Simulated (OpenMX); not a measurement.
# TlCl (Pm-3m) in OpenMX: notebook

One crystal, TlCl, is run at these levels: PBE; tasks: band structure.

Everything below comes from runs of OpenMX 3.8.5. Logs are shortened: lines on timing, memory, paths and dates and some standing lists are left out, and cuts for length are marked.

**1. Starting point**

It takes space group Pm-3m (No. 221, cubic). Conventional cell: a = 3.834 Å, b = 3.834 Å, c = 3.834 Å, α = 90.00°, β = 90.00°, γ = 90.00°. Tl (site symmetry m-3m) has 8 Cl at 3.32 Å as nearest neighbours. Cl (site symmetry m-3m) has 8 Tl at 3.32 Å as nearest neighbours.

**2. Band structure, PBE**

File TlCl.dat:

```
System.CurrrentDirectory             ./
System.Name                          TlCl
DATA.PATH                            ./DFT_DATA13
level.of.stdout                      1
level.of.fileout                     0
Species.Number                       2
<Definition.of.Atomic.Species
  Tl  Tl8.0-s3p2d2f1         Tl_PBE13
  Cl  Cl7.0-s2p2d1f1         Cl_PBE13
Definition.of.Atomic.Species>

Atoms.Number                         2
Atoms.SpeciesAndCoordinates.Unit     FRAC
<Atoms.SpeciesAndCoordinates
    1  Tl    0.0000000000    0.0000000000    0.0000000000   9.500  9.500
    2  Cl    0.5000000000    0.5000000000    0.5000000000   3.500  3.500
Atoms.SpeciesAndCoordinates>

Atoms.UnitVectors.Unit               Ang
<Atoms.UnitVectors
     3.8340000000    0.0000000000    0.0000000000
     0.0000000000    3.8340000000    0.0000000000
     0.0000000000    0.0000000000    3.8340000000
Atoms.UnitVectors>

scf.XcType                           GGA-PBE
scf.SpinPolarization                 off
scf.ElectronicTemperature            580.226
scf.energycutoff                     500.0
scf.maxIter                          100
scf.EigenvalueSolver                 band
scf.Kgrid                            7 7 7
scf.Mixing.Type                      rmm-diisk
scf.Init.Mixing.Weight               0.05
scf.Min.Mixing.Weight                0.001
scf.Max.Mixing.Weight                0.3
scf.Mixing.History                   25
scf.Mixing.StartPulay                8
scf.criterion                        1.0e-8
scf.stress.tensor                    on
MD.Type                              nomd
Band.dispersion                      on
Band.Nkpath                          6
<Band.kpath
    8   0.000000  0.000000  0.000000    0.000000  0.500000  0.000000  G X
    8   0.000000  0.500000  0.000000    0.500000  0.500000  0.000000  X M
   11   0.500000  0.500000  0.000000    0.000000  0.000000  0.000000  M G
   14   0.000000  0.000000  0.000000    0.500000  0.500000  0.500000  G R
   11   0.500000  0.500000  0.500000    0.000000  0.500000  0.000000  R X
    8   0.500000  0.500000  0.000000    0.500000  0.500000  0.500000  M R
Band.kpath>
```

Potentials or basis: OpenMX 2013 PBE set, Tl8.0-s3p2d2f1, Cl7.0-s2p2d1f1, grid cutoff 500 Ry.

Command:

```console
$ openmx TlCl.dat -nt 1 > TlCl.std
```

TlCl.out:

```text
Required cutoff energy (Ryd) for 3D-grids = 500.0000
      Used cutoff energy (Ryd) for 3D-grids = 470.0433, 470.0433, 470.0433
  Num. of grids of a-, b-, and c-axes = 50, 50, 50

  Num.Grid1.    50
  Num.Grid2.    50
  Num.Grid3.    50

  Cell_Volume =    380.323212644247 (Bohr^3)
  GridVol     =      0.003042585701 (Bohr^3)
  Cell vectors (bohr) of the grid cell (gtv)
    gtv_a =  0.144904188804,  0.000000000000,  0.000000000000
    gtv_b =  0.000000000000,  0.144904188804,  0.000000000000
    gtv_c =  0.000000000000,  0.000000000000,  0.144904188804
    |gtv_a| =  0.144904188804
    |gtv_b| =  0.144904188804
    |gtv_c| =  0.144904188804

***********************************************************

***********************************************************
                  SCF history at MD= 1
***********************************************************

   SCF=   1  NormRD=  1.000000000000  Uele= -26.297759385926
   SCF=   2  NormRD=  0.778755149671  Uele= -26.325941289614
   SCF=   3  NormRD=  0.583607142359  Uele= -26.377943416554
   SCF=   4  NormRD=  0.288175995197  Uele= -26.473688102977
   SCF=   5  NormRD=  0.190552276505  Uele= -26.525857519164
   SCF=   6  NormRD=  0.140119128366  Uele= -26.552634067958
   SCF=   7  NormRD=  0.102224880707  Uele= -26.566619260856
   SCF=   8  NormRD=  0.073511468712  Uele= -26.573976179537
   SCF=   9  NormRD=  0.007021387304  Uele= -26.581073119491
   SCF=  10  NormRD=  0.001127347939  Uele= -26.580719414080
   SCF=  11  NormRD=  0.000179317253  Uele= -26.580690343726
   SCF=  12  NormRD=  0.000007268725  Uele= -26.580596649966
   SCF=  13  NormRD=  0.000000418213  Uele= -26.580596423948
   SCF=  14  NormRD=  0.000000023513  Uele= -26.580596144654
   SCF=  15  NormRD=  0.000000000699  Uele= -26.580596180663
   SCF=  16  NormRD=  0.000000000018  Uele= -26.580596180039

***********************************************************
        Total energy (Hartree) at MD = 1
***********************************************************

  Uele.        -26.580596180039

  Ukin.         54.369440913352
  UH0.       -1176.525254744028
  UH1.           0.012199414281
  Una.         -38.269639313782
  Unl.         -20.844134144403
  Uxc0.        -10.923458349589
  Uxc1.        -10.923458349589
  Ucore.      1050.526831918276
  Uhub.          0.000000000000
  Ucs.           0.000000000000
  Uzs.           0.000000000000
  Uzo.           0.000000000000
  Uef.           0.000000000000
  UvdW           0.000000000000
  Utot.       -152.577472655483

  Note:
[... 19 lines left out ...]
  (see also PRB 72, 045121(2005) for the energy contributions)

  Chemical potential (Hartree)      -0.178833007812

***********************************************************
           Eigenvalues (Hartree) of SCF KS-eq.
***********************************************************

   Chemical Potential (Hatree) =  -0.17883300781250
   Number of States            =  26.00000000000002
   Eigenvalues
              Up-spin           Down-spin

   kloop=0
   k1=  -0.42857 k2=  -0.42857 k3=  -0.42857

    1   -2.81431310733021  -2.81431310733021
    2   -2.81431187192653  -2.81431187192653
    3   -2.81431186174061  -2.81431186174061
    4   -0.70802841859906  -0.70802841859906
    5   -0.58653841247200  -0.58653841247200
    6   -0.58653840250068  -0.58653840250068
[... 11 lines left out ...]
   18    0.24491252512719   0.24491252512719
   19    0.24491288044613   0.24491288044613
   [... 27 higher levels ...]

   kloop=1
   k1=  -0.42857 k2=  -0.42857 k3=  -0.28571

    1   -2.81431384025817  -2.81431384025817
    2   -2.81431363816762  -2.81431363816762
    3   -2.81430326246501  -2.81430326246501
    4   -0.71043903410488  -0.71043903410488
    5   -0.58552181458915  -0.58552181458915
    6   -0.58509623677118  -0.58509623677118
[... 11 lines left out ...]
   18    0.22770675694051   0.22770675694051
   19    0.23275658240331   0.23275658240331
   [... 27 higher levels ...]

   [... 169 further k-points ...]

   kloop=171
   k1=   0.00000 k2=  -0.00000 k3=   0.00000

    1   -2.81430462944380  -2.81430462944380
    2   -2.81430461683604  -2.81430461683604
    3   -2.81430461270537  -2.81430461270537
    4   -0.72719210969426  -0.72719210969426
    5   -0.58892678723372  -0.58892678723372
    6   -0.58892677598227  -0.58892677598227
[... 11 lines left out ...]
   18    0.06791568529086   0.06791568529086
   19    0.26895810977513   0.26895810977513
   [... 27 higher levels ...]

***********************************************************
                   Mulliken populations
***********************************************************

  Total spin moment (muB)   0.000000000

                    Up spin      Down spin     Sum           Diff
      1   Tl      9.352812259  9.352812259  18.705624518   0.000000000
      2   Cl      3.647187741  3.647187741   7.294375482   0.000000000

 Sum of MulP: up   =    13.00000 down          =    13.00000
              total=    26.00000 ideal(neutral)=    26.00000

  Decomposed Mulliken populations

    1   Tl          Up spin      Down spin     Sum           Diff
            multiple
  s           0    0.919818194  0.919818194   1.839636387   0.000000000
   sum over m      0.919818194  0.919818194   1.839636387   0.000000000
  s           1    0.003096609  0.003096609   0.006193219   0.000000000
   sum over m      0.003096609  0.003096609   0.006193219   0.000000000
  s           2    0.001866173  0.001866173   0.003732346   0.000000000
   sum over m      0.001866173  0.001866173   0.003732346   0.000000000
   sum over m+mul  0.924780976  0.924780976   1.849561952   0.000000000
  px          0    0.999867049  0.999867049   1.999734099   0.000000000
  py          0    0.999867050  0.999867050   1.999734099   0.000000000
  pz          0    0.999867031  0.999867031   1.999734063   0.000000000
   sum over m      2.999601130  2.999601130   5.999202261   0.000000000
  px          1    0.102822942  0.102822942   0.205645883   0.000000000
  py          1    0.102823397  0.102823397   0.205646794   0.000000000
  pz          1    0.102823360  0.102823360   0.205646720   0.000000000
   sum over m      0.308469699  0.308469699   0.616939397   0.000000000
   sum over m+mul  3.308070829  3.308070829   6.616141658   0.000000000
  d3z^2-r^2   0    0.996584192  0.996584192   1.993168385   0.000000000
  dx^2-y^2    0    0.996584183  0.996584183   1.993168366   0.000000000
  dxy         0    0.998166611  0.998166611   1.996333222   0.000000000
  dxz         0    0.998166617  0.998166617   1.996333233   0.000000000
  dyz         0    0.998166624  0.998166624   1.996333248   0.000000000
   sum over m      4.987668227  4.987668227   9.975336453   0.000000000
  d3z^2-r^2   1    0.005297264  0.005297264   0.010594527   0.000000000
  dx^2-y^2    1    0.005297363  0.005297363   0.010594725   0.000000000
  dxy         1    0.019595811  0.019595811   0.039191621   0.000000000
  dxz         1    0.019595826  0.019595826   0.039191651   0.000000000
  dyz         1    0.019595904  0.019595904   0.039191807   0.000000000
   sum over m      0.069382166  0.069382166   0.138764332   0.000000000
   sum over m+mul  5.057050393  5.057050393  10.114100785   0.000000000
  f5z^2-3r^2  0    0.011952282  0.011952282   0.023904564   0.000000000
  f5xz^2-xr^2 0    0.004855758  0.004855758   0.009711517   0.000000000
  f5yz^2-yr^2 0    0.004855709  0.004855709   0.009711418   0.000000000
  fzx^2-zy^2  0    0.000597901  0.000597901   0.001195803   0.000000000
  fxyz        0    0.025259564  0.025259564   0.050519127   0.000000000
  fx^3-3*xy^2 0    0.007694423  0.007694423   0.015388846   0.000000000
  f3yx^2-y^3  0    0.007694425  0.007694425   0.015388849   0.000000000
   sum over m      0.062910062  0.062910062   0.125820124   0.000000000
   sum over m+mul  0.062910062  0.062910062   0.125820124   0.000000000

    2   Cl          Up spin      Down spin     Sum           Diff
            multiple
  s           0    0.969743251  0.969743251   1.939486502   0.000000000
   sum over m      0.969743251  0.969743251   1.939486502   0.000000000
  s           1   -0.001931090 -0.001931090  -0.003862180   0.000000000
   sum over m     -0.001931090 -0.001931090  -0.003862180   0.000000000
   sum over m+mul  0.967812161  0.967812161   1.935624322   0.000000000
  px          0    0.882908606  0.882908606   1.765817211   0.000000000
  py          0    0.882908466  0.882908466   1.765816933   0.000000000
  pz          0    0.882908451  0.882908451   1.765816901   0.000000000
   sum over m      2.648725523  2.648725523   5.297451045   0.000000000
  px          1    0.004447122  0.004447122   0.008894245   0.000000000
  py          1    0.004447129  0.004447129   0.008894259   0.000000000
  pz          1    0.004447125  0.004447125   0.008894250   0.000000000
   sum over m      0.013341377  0.013341377   0.026682753   0.000000000
   sum over m+mul  2.662066899  2.662066899   5.324133799   0.000000000
  d3z^2-r^2   0    0.001672337  0.001672337   0.003344674   0.000000000
  dx^2-y^2    0    0.001672337  0.001672337   0.003344673   0.000000000
  dxy         0    0.004320723  0.004320723   0.008641447   0.000000000
  dxz         0    0.004320723  0.004320723   0.008641446   0.000000000
  dyz         0    0.004320754  0.004320754   0.008641508   0.000000000
   sum over m      0.016306874  0.016306874   0.032613748   0.000000000
   sum over m+mul  0.016306874  0.016306874   0.032613748   0.000000000
  f5z^2-3r^2  0    0.000123430  0.000123430   0.000246861   0.000000000
  f5xz^2-xr^2 0    0.000073716  0.000073716   0.000147433   0.000000000
  f5yz^2-yr^2 0    0.000073716  0.000073716   0.000147433   0.000000000
  fzx^2-zy^2  0    0.000043888  0.000043888   0.000087776   0.000000000
  fxyz        0    0.000499851  0.000499851   0.000999702   0.000000000
  fx^3-3*xy^2 0    0.000093602  0.000093602   0.000187204   0.000000000
  f3yx^2-y^3  0    0.000093602  0.000093602   0.000187205   0.000000000
   sum over m      0.001001807  0.001001807   0.002003613   0.000000000
   sum over m+mul  0.001001807  0.001001807   0.002003613   0.000000000

***********************************************************
       xyz-coordinates (Ang) and forces (Hartree/Bohr)
***********************************************************

<coordinates.forces
  2
    1    Tl     0.00000   0.00000   0.00000   0.000000000006 -0.000000000000 -0.000000000000
    2    Cl     1.91700   1.91700   1.91700  -0.000000000006 -0.000000000000 -0.000000000000
coordinates.forces>

***********************************************************
       Fractional coordinates of the final structure
***********************************************************

     1     Tl     0.00000000000000   0.00000000000000   0.00000000000000
     2     Cl     0.50000000000000   0.50000000000000   0.50000000000000
```

Run time: 95 s. Hardware: 1 thread of Arm Neoverse V2, shared host; peak memory 1.4 GiB.

Results:

- Free energy: -4151.8445 eV
- Pressure: 1.7 GPa
- Band gap along the path: 2.10 eV, direct
- Mulliken charges: Tl +0.29; Cl -0.29 e

Levels at the corners of the path, in eV from the valence-band top:
```csv
point,band 9,band 10,band 11,band 12,band 13,band 14,band 15,band 16,band 17,band 18
Γ,-9.81,-4.55,-1.56,-1.56,-1.56,7.80,7.80,7.83,7.83,7.83
X,-9.80,-5.46,-1.12,-1.12,0.00,2.10,6.54,6.54,8.79,11.67
M,-9.74,-3.35,-3.02,-3.02,-1.08,4.87,4.87,8.54,9.16,11.62
Γ,-9.81,-4.55,-1.56,-1.56,-1.56,7.80,7.80,7.83,7.83,7.83
R,-9.73,-2.13,-2.05,-2.05,-2.05,2.52,2.52,2.52,13.04,13.04
X|M,-9.80,-5.46,-1.12,-1.12,0.00,2.10,6.54,6.54,8.79,11.67
R,-9.73,-2.13,-2.05,-2.05,-2.05,2.52,2.52,2.52,13.04,13.04
```

Caveat: Mulliken charges move with the basis; spin-orbit coupling is left out, which moves the levels of the heavy elements; the basis of atomic orbitals isn't converged, which shifts pressures, moduli and gaps.

**3. Band structure, PBE, non-collinear spin, zero start, spin-orbit coupling**

File TlCl.dat:

```
System.CurrrentDirectory             ./
System.Name                          TlCl
DATA.PATH                            ./DFT_DATA13
level.of.stdout                      1
level.of.fileout                     0
Species.Number                       2
<Definition.of.Atomic.Species
  Tl  Tl8.0-s3p2d2f1         Tl_PBE13
  Cl  Cl7.0-s2p2d1f1         Cl_PBE13
Definition.of.Atomic.Species>

Atoms.Number                         2
Atoms.SpeciesAndCoordinates.Unit     FRAC
<Atoms.SpeciesAndCoordinates
    1  Tl    0.0000000000    0.0000000000    0.0000000000   9.500  9.500     0.00    0.00    0.00    0.00  0  off
    2  Cl    0.5000000000    0.5000000000    0.5000000000   3.500  3.500     0.00    0.00    0.00    0.00  0  off
Atoms.SpeciesAndCoordinates>

Atoms.UnitVectors.Unit               Ang
<Atoms.UnitVectors
     3.8340000000    0.0000000000    0.0000000000
     0.0000000000    3.8340000000    0.0000000000
     0.0000000000    0.0000000000    3.8340000000
Atoms.UnitVectors>

scf.XcType                           GGA-PBE
scf.SpinPolarization                 nc
scf.SpinOrbit.Coupling               on
scf.ElectronicTemperature            580.226
scf.energycutoff                     500.0
scf.maxIter                          100
scf.EigenvalueSolver                 band
scf.Kgrid                            5 5 5
scf.Mixing.Type                      rmm-diisk
scf.Init.Mixing.Weight               0.05
scf.Min.Mixing.Weight                0.001
scf.Max.Mixing.Weight                0.3
scf.Mixing.History                   25
scf.Mixing.StartPulay                8
scf.criterion                        1.0e-7
MD.Type                              nomd
Band.dispersion                      on
Band.Nkpath                          6
<Band.kpath
   11   0.000000  0.000000  0.000000    0.000000  0.500000  0.000000  G X
   11   0.000000  0.500000  0.000000    0.500000  0.500000  0.000000  X M
   15   0.500000  0.500000  0.000000    0.000000  0.000000  0.000000  M G
   18   0.000000  0.000000  0.000000    0.500000  0.500000  0.500000  G R
   15   0.500000  0.500000  0.500000    0.000000  0.500000  0.000000  R X
   11   0.500000  0.500000  0.000000    0.500000  0.500000  0.500000  M R
Band.kpath>
```

Potentials or basis: OpenMX 2013 PBE set, Tl8.0-s3p2d2f1, Cl7.0-s2p2d1f1, grid cutoff 500 Ry.

Command:

```console
$ openmx TlCl.dat -nt 1 > TlCl.std
```

Wall time 3.9 min (1 thread of Arm Neoverse V2, shared host); peak memory 1.7 GiB.

The run converged. Its results:

```
Free energy             : -4155.9071 eV
Band gap along the path : 1.84 eV, indirect (least direct gap 2.03 eV)
Net moment              : 0.00 μB per cell
Mulliken charges        : Tl +0.29; Cl -0.29 e
```

Levels at the corners of the path, in eV from the valence-band top:
```tsv
point	band 23	band 24	band 25	band 26	band 27	band 28	band 29	band 30
Γ	-1.50	-1.50	-1.50	-1.50	6.57	6.57	7.81	7.81
X	-1.07	-1.07	0.00	0.00	2.03	2.03	6.11	6.11
M	-2.99	-2.99	-1.08	-1.08	4.43	4.43	5.20	5.20
Γ	-1.50	-1.50	-1.50	-1.50	6.57	6.57	7.81	7.81
R	-2.02	-2.02	-2.02	-2.02	1.84	1.84	2.86	2.86
X|M	-1.07	-1.07	0.00	0.00	2.03	2.03	6.11	6.11
R	-2.02	-2.02	-2.02	-2.02	1.84	1.84	2.86	2.86
```

Caveat: Mulliken charges move with the basis; total energies with and without spin-orbit coupling shouldn't be compared in this program; the basis of atomic orbitals isn't converged, which shifts pressures, moduli and gaps.
